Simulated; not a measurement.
# Barrier of one jump, H in PNO

Level of theory: DFT PBE, scalar-relativistic, plane waves, PAW. Settings: 420 eV cutoff, 2×2×2 k-mesh, shifted by half a step, Gaussian smearing of 0.02 eV, no spin polarisation.

In a supercell of 24 host sites with charge +1, interstitial H hops to an equivalent place, moving 2.50 Å between the relaxed ends. Climbing-image nudged elastic band at fixed cell with images 0 (start) to 6 (end), the path measured over all atoms, converged to 0.05 eV/Å; the order of the saddle wasn't checked, and the small cell leaves errors of about a tenth of an eV. Zero-point motion and tunnelling, which matter for H, are left out.

Command:

```bash
dft run input.yaml --threads 4 --pin off --max-ram 8192MiB --backend cpu --events-out ev --progress --plain --runs-dir out
```

Input:

```yaml
crystal:
  lattice:
    - [6.6665577188, 0.0, -0.0044454699]
    - [0.0, -6.6756466835, 0.0]
    - [-0.5025822655, 0.0, -7.0470579399]
  atoms:
    - { symbol: P, position: [0.3658487692, 0.8650260251, 0.5030141211] }
    - { symbol: P, position: [0.8673987428, 0.3613308322, 0.4987748779] }
    - { symbol: P, position: [0.3718578775, 0.355331565, 0.9999991148] }
    - { symbol: P, position: [0.8850042727, 0.8613788659, 0.9922290433] }
    - { symbol: P, position: [0.1174826638, 0.1441544713, 0.2513173477] }
    - { symbol: P, position: [0.6142622887, 0.633621828, 0.2552729959] }
    - { symbol: P, position: [0.124067694, 0.6334265408, 0.7499347994] }
    - { symbol: P, position: [0.6227882609, 0.1394628257, 0.747857359] }
    - { symbol: "N", position: [0.4306079019, 0.6934029646, 0.3657067416] }
    - { symbol: "N", position: [0.9292473444, 0.1848715017, 0.3679393993] }
    - { symbol: "N", position: [0.4508300217, 0.1702157013, 0.8880258705] }
    - { symbol: "N", position: [0.9454963013, 0.6715923149, 0.8828430393] }
    - { symbol: "N", position: [0.188915176, 0.3180970379, 0.1231598906] }
    - { symbol: "N", position: [0.6870468172, 0.8196306449, 0.1181355041] }
    - { symbol: "N", position: [0.1881555361, 0.8176170562, 0.6301251707] }
    - { symbol: "N", position: [0.6859245069, 0.3215728357, 0.6251218814] }
    - { symbol: O, position: [0.5674946207, 0.4413781846, 0.1273127921] }
    - { symbol: O, position: [0.0685625426, 0.9395985775, 0.1289931081] }
    - { symbol: O, position: [0.5667471498, 0.9412080353, 0.6236399971] }
    - { symbol: O, position: [0.0649900003, 0.439754062, 0.6212021343] }
    - { symbol: O, position: [0.8132717324, 0.566231476, 0.3754222718] }
    - { symbol: O, position: [0.3107610935, 0.0655068497, 0.3821312834] }
    - { symbol: O, position: [0.8232628142, 0.0556859655, 0.8708083291] }
    - { symbol: O, position: [0.3225540931, 0.5484726003, 0.8680659777] }
    - { symbol: H, position: [0.5839695549, 0.9346669489, 0.1064631799] }
total_charge: 1
basis:
  ecutwfc: 420
  xc_grid: 2
kpoints:
  mp_grid: { grid: [2, 2, 2], shift: [0.5, 0.5, 0.5] }
hamiltonian:
  xc: pbe
scf:
  occupations: { method: gaussian, width: 0.02 }
output:
  forces: true
neb:
  images: 5
  f_tol: 0.05
  max_iterations: 70
  order_check: false
  final_atoms:
    - { symbol: P, position: [0.3674826638, 0.8558455287, 0.5013173477] }
    - { symbol: P, position: [0.8642622887, 0.366378172, 0.5052729959] }
    - { symbol: P, position: [0.374067694, 0.3665734592, 0.9999347994] }
    - { symbol: P, position: [0.8727882609, 0.8605371743, 0.997857359] }
    - { symbol: P, position: [0.1350042727, 0.1386211341, 0.2422290433] }
    - { symbol: P, position: [0.6218578775, 0.644668435, 0.2499991148] }
    - { symbol: P, position: [0.1173987428, 0.6386691678, 0.7487748779] }
    - { symbol: P, position: [0.6158487692, 0.1349739749, 0.7530141211] }
    - { symbol: "N", position: [0.438915176, 0.6819029621, 0.3731598906] }
    - { symbol: "N", position: [0.9370468172, 0.1803693551, 0.3681355041] }
    - { symbol: "N", position: [0.4381555361, 0.1823829438, 0.8801251707] }
    - { symbol: "N", position: [0.9359245069, 0.6784271643, 0.8751218814] }
    - { symbol: "N", position: [0.1954963013, 0.3284076851, 0.1328430393] }
    - { symbol: "N", position: [0.7008300217, 0.8297842987, 0.1380258705] }
    - { symbol: "N", position: [0.1792473444, 0.8151284983, 0.6179393993] }
    - { symbol: "N", position: [0.6806079019, 0.3065970354, 0.6157067416] }
    - { symbol: O, position: [0.5725540931, 0.4515273997, 0.1180659777] }
    - { symbol: O, position: [0.0732628142, 0.9443140345, 0.1208083291] }
    - { symbol: O, position: [0.5607610935, 0.9344931503, 0.6321312834] }
    - { symbol: O, position: [0.0632717324, 0.433768524, 0.6254222718] }
    - { symbol: O, position: [0.8174946207, 0.5586218154, 0.3773127921] }
    - { symbol: O, position: [0.3185625426, 0.0604014225, 0.3789931081] }
    - { symbol: O, position: [0.8167471498, 0.0587919647, 0.8736399971] }
    - { symbol: O, position: [0.3149900003, 0.560245938, 0.8712021343] }
    - { symbol: H, position: [0.8339695549, 1.0653330511, 0.3564631799] }
```

Course of the band:

| iteration | largest band force (eV/Å) | climbing image | energies over image 0 (eV) |
| --- | --- | --- | --- |
| 1 | 3.831 | none | 0.000 0.073 0.426 1.300 1.716 0.955 0.000 |
| 2 | 3.047 | none | 0.000 0.046 0.179 0.583 1.185 0.445 0.000 |
| 3 | 10.587 | none | 0.000 0.104 0.105 0.584 0.773 1.308 0.000 |
| 4 | 3.597 | none | 0.000 0.057 0.079 0.223 0.687 0.663 0.000 |
| 5 | 1.746 | none | 0.000 0.029 0.082 0.224 0.611 0.551 0.000 |
| 6 | 0.470 | 4 | 0.000 0.023 0.068 0.152 0.692 0.164 0.000 |
| 7 | 0.304 | 4 | 0.000 0.026 0.068 0.151 0.615 0.119 0.000 |
| 8 | 0.209 | 4 | 0.000 0.024 0.068 0.144 0.582 0.084 0.000 |
| 9 | 0.132 | 4 | 0.000 0.025 0.070 0.147 0.564 0.076 0.000 |
| 10 | 0.150 | 4 | 0.000 0.025 0.071 0.149 0.560 0.074 0.000 |
| 11 | 0.120 | 4 | 0.000 0.025 0.070 0.149 0.556 0.072 0.000 |
| 12 | 0.029 | 4 | 0.000 0.025 0.069 0.145 0.555 0.071 0.000 |

Final band:

```tsv
image	path (Å)	E − E(0) (eV)	H x (Å)	H y (Å)	H z (Å)	force on H (eV/Å)
0	0.00	0.000	3.840	-6.240	-0.753	0.01
1	0.59	0.025	4.109	-6.386	-1.158	0.06
2	1.19	0.069	4.491	-6.438	-1.521	0.06
3	1.78	0.145	4.876	-6.444	-1.775	0.21
4	2.38	0.555	5.240	-6.737	-1.988	0.03
5	2.98	0.071	5.351	-7.083	-2.281	0.23
6	3.59	0.000	5.381	-7.112	-2.516	0.01
```

Barrier 0.55 eV. It took 6.6 min on 4 threads of Arm Neoverse V1, on a shared host, peak memory 1.4 GiB.